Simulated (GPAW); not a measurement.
# PbI2 (P-3m1) in GPAW: phonons with PBE

Aim: the phonons of PbI2 with PBE.

All numbers are computed with GPAW 26.7.0; they aren't measurements. Logs are shortened: lines on timing, memory, paths and dates and some standing lists are left out, and cuts for length are marked. The log counts tension as positive stress, the text compression.

### Step 1. Starting point

The structure is trigonal, space group P-3m1 (No. 164). The conventional cell has a = 4.555 Å, b = 4.555 Å, c = 6.977 Å, α = 90.00°, β = 90.00°, γ = 120.00°. Around Pb (site symmetry -3m) lie 6 I at 3.21 Å. I (site symmetry 3m) is surrounded by 3 Pb at 3.21 Å.

### Step 2. Phonons, PBE

File run.py:

```python
import json
import numpy as np
from ase import Atoms
from ase.constraints import FixSymmetry
from ase.filters import FrechetCellFilter
from ase.io import read, write
from ase.optimize import BFGS
from phonopy import Phonopy
from phonopy.structure.atoms import PhonopyAtoms
from gpaw import GPAW, PW

atoms = read('POSCAR')

calc = GPAW(mode=PW(600),
            xc='PBE',
            kpts={'size': (5, 5, 3), 'gamma': True},
            occupations={'name': 'fermi-dirac', 'width': 0.05},
            nbands=25,
            convergence={'density': 1e-06, 'eigenstates': 1e-09},
            maxiter=150,
            txt='gpaw.txt')
atoms.calc = calc
atoms.set_constraint(FixSymmetry(atoms))
BFGS(FrechetCellFilter(atoms), trajectory='relax.traj', logfile='-').run(fmax=0.005, steps=40)
atoms.set_constraint()
energy = atoms.get_potential_energy()
forces = atoms.get_forces()
stress = atoms.get_stress()
calc.write('gs.gpw')
write('result.traj', atoms)
print('Cell:', atoms.cell.cellpar().round(4))
print(atoms.get_scaled_positions().round(5))

def force_constants(scale):
    unit = PhonopyAtoms(symbols=atoms.get_chemical_symbols(), cell=atoms.cell[:] * scale**(1 / 3),
                        scaled_positions=atoms.get_scaled_positions())
    ph = Phonopy(unit, supercell_matrix=np.diag([1, 1, 1]), primitive_matrix=np.eye(3), symprec=1e-4)
    ph.generate_displacements(distance=0.01)
    forces = []
    for i, sc in enumerate(ph.supercells_with_displacements):
        a = Atoms(sc.symbols, cell=sc.cell, scaled_positions=sc.scaled_positions, pbc=True)
        c = GPAW(mode=PW(510),
                 xc='PBE',
                 kpts={'size': (5, 5, 3), 'gamma': True},
                 occupations={'name': 'fermi-dirac', 'width': 0.05},
                 nbands=25,
                 convergence={'density': 1e-06, 'eigenstates': 1e-09},
                 maxiter=150,
                 txt=f'disp-{scale:.3f}-{i:02d}.txt')
        a.calc = c
        f = a.get_forces()
        forces.append(f - f.mean(axis=0))
        print(f'displacement {i}: drift', f.mean(axis=0).round(5), flush=True)
    ph.forces = forces
    ph.produce_force_constants()
    ph.symmetrize_force_constants()
    return ph

qpoints = [[0.0, 0.0, 0.0]]
results = {}
for scale in [1.0]:
    ph = force_constants(scale)
    ph.run_qpoints(qpoints)
    nu = ph.qpoints.frequencies * 33.35641  # THz to cm^-1
    results[f'{scale:.3f}'] = nu.tolist()
    for qp, f in zip(qpoints, nu):
        print(scale, np.round(qp, 4), f.round(2))
json.dump(results, open('phonons.json', 'w'))
```

File POSCAR:

```
PbI2
1.0
    4.5550000000      0.0000000000      0.0000000000
   -2.2775000000      3.9447457142      0.0000000000
    0.0000000000      0.0000000000      6.9770000000
Pb I
1 2
Direct
    0.0000000000      0.0000000000      0.0000000000
    0.6666666667      0.3333333333      0.7350000000
    0.3333333333      0.6666666667      0.2650000000
```

Potentials or basis: GPAW PAW data sets (gpaw-data 1.2.1), pw.

On the command line:

```sh
$ OMP_NUM_THREADS=1 python run.py
```

gpaw.txt:

```text
__  _  _
 | _ |_)|_||  |
 |__||  | ||/\| - 26.7.0

Input parameters:
  mode=PW(ecut=600.0),
  convergence={'density': 1e-06, 'eigenstates': 1e-09},
  kpts=MonkhorstPack(size=(5, 5, 3), gamma=True),
  maxiter=150,
  nbands=25,
  occupations=Occupations(name='fermi-dirac', width=0.05),
  xc=XC(name='PBE')

Diagonalizing LCAO Hamiltonian
Converting LCAO to pw mode

             I

         I

       Pb

Atoms  # Å, Bohr magnetons
|   | symbol |        x |        y |        z |    initial magnetic moments |
|---|--------|----------|----------|----------|-----------------------------|
| 0 |     Pb | 0.000000 | 0.000000 | 0.000000 | ( 0.0000,  0.0000,  0.0000) |
| 1 |      I | 2.277500 | 1.314915 | 5.128095 | ( 0.0000,  0.0000,  0.0000) |
| 2 |      I | 0.000000 | 2.629830 | 1.848905 | ( 0.0000,  0.0000,  0.0000) |

Unit cell  # Å
| periodic |         x |        y |        z |  lengths |     angles |
|----------|-----------|----------|----------|----------|------------|
|      yes |  4.555000 | 0.000000 | 0.000000 | 4.555000 |  90.000000 |
|      yes | -2.277500 | 3.944746 | 0.000000 | 4.555000 |  90.000000 |
|      yes |  0.000000 | 0.000000 | 6.977000 | 6.977000 | 120.000000 |

Number of symmetries: 12
Symmetry operations  # r_c * U_cc + t_c -> r_c
|    | kind |            matrix            |
|----|------|------------------------------|
|  0 |  σ   |  1, 1, 0,  0,-1, 0,  0, 0, 1 |
|  1 |  S6  |  1, 1, 0, -1, 0, 0,  0, 0,-1 |
|  2 |  E   |  1, 0, 0,  0, 1, 0,  0, 0, 1 |
|  3 |  C2  |  1, 0, 0, -1,-1, 0,  0, 0,-1 |
|  4 |  C2  |  0, 1, 0,  1, 0, 0,  0, 0,-1 |
|  5 |  C3  |  0, 1, 0, -1,-1, 0,  0, 0, 1 |
|  6 |  S6  |  0,-1, 0,  1, 1, 0,  0, 0,-1 |
|  7 |  σ   |  0,-1, 0, -1, 0, 0,  0, 0, 1 |
|  8 |  σ   | -1, 0, 0,  1, 1, 0,  0, 0, 1 |
|  9 |  i   | -1, 0, 0,  0,-1, 0,  0, 0,-1 |
| 10 |  C3  | -1,-1, 0,  1, 0, 0,  0, 0, 1 |
| 11 |  C2  | -1,-1, 0,  0, 1, 0,  0, 0,-1 |
[... 370 lines left out ...]
xc functional:
  name: PBE with 2 nearest neighbor stencil

convergence criteria:
- Maximum integral of absolute [dens]ity change: 1e-06 electrons / valence electron
- Maximum integral of absolute [eigenst]ate change: 1e-09 eV^2 / valence electron
- Maximum [total energy] change in last 3 cyles: 0.0005 eV / valence electron
maximum number of iterations: 150

SCF iterations
|iter     | |      energy | eigst |  dens |
|---------|-|-------------|-------|-------|
|iter:   1| |   -8.765052 | -2.22 |       |
|iter:   2| |   -8.762288 | -4.08 | -2.05 |
|iter:   3| |   -8.753255c| -3.82 | -2.11 |
|iter:   4| |   -8.752901c| -4.60 | -2.86 |
|iter:   5| |   -8.752872c| -5.29 | -3.26 |
|iter:   6| |   -8.752878c| -5.83 | -3.56 |
|iter:   7| |   -8.752878c| -7.28 | -4.46 |
|iter:   8| |   -8.752878c| -8.03 | -5.00 |
|iter:   9| |   -8.752878c| -9.29c| -5.49 |
|iter:  10| |   -8.752878c| -9.48c| -5.92 |
|iter:  11| |   -8.752878c|-10.23c| -6.60c|

Converged in 11 steps
Energy contributions relative to reference atoms: (reference = -954356.054697)

Energy contributions:
  Kinetic:          23.595201
  Coulomb:         -23.853043
  Zero:             -0.074629
  External:          0.000000
  Xc:               -8.420408
  Entropy:          -0.000000
  Spinorbit:         0.000000
  ----------------------------
  Free energy:      -8.752878
  Extrapolated:     -8.752878

dipole moment: (-9.658257, -16.728592, -29.590201)  # |e|*Ang

Fermi level: 3.706
Eigenvalues  # (at kpt = [0.000, 0.000, 0.000])
| band index |      eig [eV] | occ [0-2] |
|------------|---------------|-----------|
|          0 |       -13.481 |     2.000 |
|        ... |               |           |
|          6 |        -8.800 |     2.000 |
|          7 |        -4.194 |     2.000 |
|          8 |         1.496 |     2.000 |
|          9 |         1.616 |     2.000 |
|         10 |         1.616 |     2.000 |
|         11 |         1.708 |     2.000 |
[... 8 lines left out ...]
|         20 |        10.581 |     0.000 |
|         21 |        10.581 |     0.000 |
|        ... |               |           |
|         24 |        11.725 |     0.000 |
[... 475 lines left out ...]
|          7 |        -4.652 |     2.000 |
|          8 |         1.068 |     2.000 |
|          9 |         1.263 |     2.000 |
|         10 |         1.263 |     2.000 |
|         11 |         1.336 |     2.000 |
[... 8 lines left out ...]
|         20 |        10.133 |     0.000 |
|         21 |        10.133 |     0.000 |
|        ... |               |           |
|         24 |        11.246 |     0.000 |

Gap: 2.412 eV
Transition (v -> c):
  (s=0, k=1, n=13, [0.00, 0.00, 0.33]) -> (s=0, k=1, n=14, [0.00, 0.00, 0.33])
No difference between direct/indirect transitions

Stress tensor  # eV/Ang^3
|         x |         y |         z |
|-----------|-----------|-----------|
| -0.000757 |  0.000000 |  0.000000 |
|  0.000000 | -0.000757 |  0.000000 |
|  0.000000 |  0.000000 | -0.000719 |

Forces  # eV/Ang
|       x |        y |        z |
|---------|----------|----------|
| 0.00000 | -0.00000 |  0.00000 |  # Pb   0
| 0.00000 | -0.00000 |  0.14657 |  # I    1
| 0.00000 |  0.00000 | -0.14657 |  # I    2

Interpolating wave functions to new cell

              I

         I

       Pb

Atoms  # Å, Bohr magnetons
|   | symbol |         x |        y |        z |    initial magnetic moments |
|---|--------|-----------|----------|----------|-----------------------------|
| 0 |     Pb |  0.000000 | 0.000000 | 0.000000 | ( 0.0000,  0.0000,  0.0000) |
| 1 |      I |  2.327563 | 1.343819 | 5.236802 | ( 0.0000,  0.0000,  0.0000) |
| 2 |      I | -0.000000 | 2.687638 | 1.899166 | ( 0.0000,  0.0000,  0.0000) |

Unit cell  # Å
| periodic |         x |         y |         z |  lengths |     angles |
|----------|-----------|-----------|-----------|----------|------------|
|      yes |  4.655125 |  0.000000 | -0.000000 | 4.655125 |  90.000000 |
|      yes | -2.327563 |  4.031457 | -0.000000 | 4.655125 |  90.000000 |
|      yes | -0.000000 | -0.000000 |  7.135968 | 7.135968 | 120.000000 |

Number of symmetries: 12
Symmetry operations  # r_c * U_cc + t_c -> r_c
|    | kind |            matrix            |
|----|------|------------------------------|
|  0 |  σ   |  1, 1, 0,  0,-1, 0,  0, 0, 1 |
|  1 |  S6  |  1, 1, 0, -1, 0, 0,  0, 0,-1 |
|  2 |  E   |  1, 0, 0,  0, 1, 0,  0, 0, 1 |
|  3 |  C2  |  1, 0, 0, -1,-1, 0,  0, 0,-1 |
|  4 |  C2  |  0, 1, 0,  1, 0, 0,  0, 0,-1 |
|  5 |  C3  |  0, 1, 0, -1,-1, 0,  0, 0, 1 |
|  6 |  S6  |  0,-1, 0,  1, 1, 0,  0, 0,-1 |
|  7 |  σ   |  0,-1, 0, -1, 0, 0,  0, 0, 1 |
|  8 |  σ   | -1, 0, 0,  1, 1, 0,  0, 0, 1 |
|  9 |  i   | -1, 0, 0,  0,-1, 0,  0, 0,-1 |
| 10 |  C3  | -1,-1, 0,  1, 0, 0,  0, 0, 1 |
| 11 |  C2  | -1,-1, 0,  0, 1, 0,  0, 0,-1 |
[... 194 lines left out ...]
Stress tensor  # eV/Ang^3
|        x |        y |        z |
|----------|----------|----------|
| 0.000482 | 0.000000 | 0.000000 |
| 0.000000 | 0.000482 | 0.000000 |
| 0.000000 | 0.000000 | 0.000382 |

Forces  # eV/Ang
|        x |        y |        z |
|----------|----------|----------|
| -0.00000 |  0.00000 |  0.00000 |  # Pb   0
|  0.00000 |  0.00000 |  0.16843 |  # I    1
|  0.00000 | -0.00000 | -0.16843 |  # I    2

Interpolating wave functions to new cell

              I

         I

       Pb

Atoms  
[... cut ...]
----|----------|
    |   5s |  2.000 |     -17.382 |    1.164 |
    |   5p |  5.000 |      -7.088 |    1.164 |
    |    s |        |       9.829 |    1.164 |
    |    p |        |      20.123 |    1.164 |
    |    d |        |       0.000 |    1.164 |

    Using partial waves for I as LCAO basis

Reference energy: -954356.054697  # eV

eigensolver:
  PPCG
  Converge bands: occupied
  niter=2

density mixing:
  MSR1-Mixer
  Pratt-step length: 0.05
  Maximum mixing coefficient: 0.75
  Old densities: 10
  SVD Regularization: 0.005
  Good broyden scale: 1.0
  Trust region scale: 1.0
  Backstep threshold: 4.0
  History deletion threshold: 6.0
  Fourier metric: weight=20.0, sigma=0.015

occupation numbers:
  Fermi-Dirac:
    width: 0.0500  # eV
[... 502 lines left out ...]
xc functional:
  name: PBE with 2 nearest neighbor stencil

convergence criteria:
- Maximum integral of absolute [dens]ity change: 1e-06 electrons / valence electron
- Maximum integral of absolute [eigenst]ate change: 1e-09 eV^2 / valence electron
- Maximum [total energy] change in last 3 cyles: 0.0005 eV / valence electron
maximum number of iterations: 150

SCF iterations
|iter     | |      energy | eigst |  dens |
|---------|-|-------------|-------|-------|
|iter:   1| |   -8.875789 | -1.93 |       |
|iter:   2| |   -8.857567 | -3.65 | -1.76 |
|iter:   3| |   -8.812357 | -3.21 | -1.83 |
|iter:   4| |   -8.811750 | -4.68 | -2.66 |
|iter:   5| |   -8.811672c| -5.35 | -3.11 |
|iter:   6| |   -8.811670c| -5.82 | -3.45 |
|iter:   7| |   -8.811671c| -6.70 | -4.04 |
|iter:   8| |   -8.811672c| -7.91 | -4.94 |
|iter:   9| |   -8.811672c| -8.51 | -5.43 |
|iter:  10| |   -8.811672c| -9.73c| -5.69 |
|iter:  11| |   -8.811672c|-10.31c| -6.30c|

Converged in 11 steps
Energy contributions relative to reference atoms: (reference = -954356.054697)

Energy contributions:
  Kinetic:          18.404096
  Coulomb:         -19.667485
  Zero:             -0.075021
  External:          0.000000
  Xc:               -7.473261
  Entropy:          -0.000000
  Spinorbit:         0.000000
  ----------------------------
  Free energy:      -8.811672
  Extrapolated:     -8.811672

dipole moment: (-9.881252, -17.114831, -33.063944)  # |e|*Ang

Fermi level: 2.161
Eigenvalues  # (at kpt = [0.000, 0.000, 0.000])
| band index |      eig [eV] | occ [0-2] |
|------------|---------------|-----------|
|          0 |       -14.861 |     2.000 |
|        ... |               |           |
|          6 |       -10.039 |     2.000 |
|          7 |        -5.429 |     2.000 |
|          8 |         0.297 |     2.000 |
|          9 |         0.297 |     2.000 |
|         10 |         0.404 |     2.000 |
|         11 |         0.434 |     2.000 |
[... 8 lines left out ...]
|         20 |         9.054 |     0.000 |
|         21 |         9.457 |     0.000 |
|        ... |               |           |
|         24 |        10.742 |     0.000 |

Gap: 2.453 eV
Transition (v -> c):
  (s=0, k=4, n=13, [0.20, 0.00, 0.33]) -> (s=0, k=1, n=14, [0.00, 0.00, 0.33])
Direct/indirect transitions are different
Direct gap: 2.631 eV
Transition at: (s=0, k=1, n=13, [0.00, 0.00, 0.33])

Stress tensor  # eV/Ang^3
|         x |         y |         z |
|-----------|-----------|-----------|
| -0.000000 |  0.000000 |  0.000000 |
|  0.000000 | -0.000000 |  0.000000 |
|  0.000000 |  0.000000 | -0.000008 |

Forces  # eV/Ang
|        x |        y |        z |
|----------|----------|----------|
| -0.00000 |  0.00000 |  0.00000 |  # Pb   0
|  0.00000 |  0.00000 |  0.00015 |  # I    1
|  0.00000 | -0.00000 | -0.00015 |  # I    2

# Writing to gs.gpw (mode='')
```

Run time: 12 min. Hardware: 1 thread of AMD EPYC 7R43 (Zen 3), shared host; peak memory 0.52 GiB.

What came out:

* Free energy: -8.8117 eV
* Relaxed volume: 49.29 Å³/atom
* Relaxed cell: a = 4.673 Å, b = 4.673 Å, c = 7.818 Å, α = 90.00°, β = 90.00°, γ = 120.00°
* Space group after relaxing (to 0.05 Å): P-3m1 (No. 164)
* Pressure after relaxing: 0.0 GPa
* Band gap on the k mesh: 2.45 eV, indirect (least direct gap 2.63 eV)
* Highest phonon frequency at Γ, LO-TO splitting left out: 108 cm⁻¹

Final structure:
```yaml
crystal:
  lattice:
    - [4.67313, 0.00000, 0.00000]
    - [-2.33657, 4.04705, 0.00000]
    - [0.00000, 0.00000, 7.81845]
  atoms:
    - { symbol: Pb, position: [0.00000, 0.00000, 0.00000] }
    - { symbol: I, position: [0.66667, 0.33333, 0.76226] }
    - { symbol: I, position: [0.33333, 0.66667, 0.23774] }
```

Phonon frequencies in cm⁻¹ (negative: imaginary):
| q point | frequencies |
| --- | --- |
| (0.000, 0.000, 0.000) | 0 0 0 52 52 70 70 84 108 |

Caveat: the cutoff is short for stress and forces, so pressures can be off by a GPa or more; the LO-TO splitting is left out; the volume moved by over 15 % at a fixed basis, so the end points are rough; spin-orbit coupling is left out, which as a rule narrows the gap of such compounds by several tenths of an eV; an odd mesh through Γ misses points on the zone boundary, where band edges often lie; this functional lacks dispersion, which binds the layers, so the pressure and a relaxed spacing across them are unreliable, and here the layers came unbound.
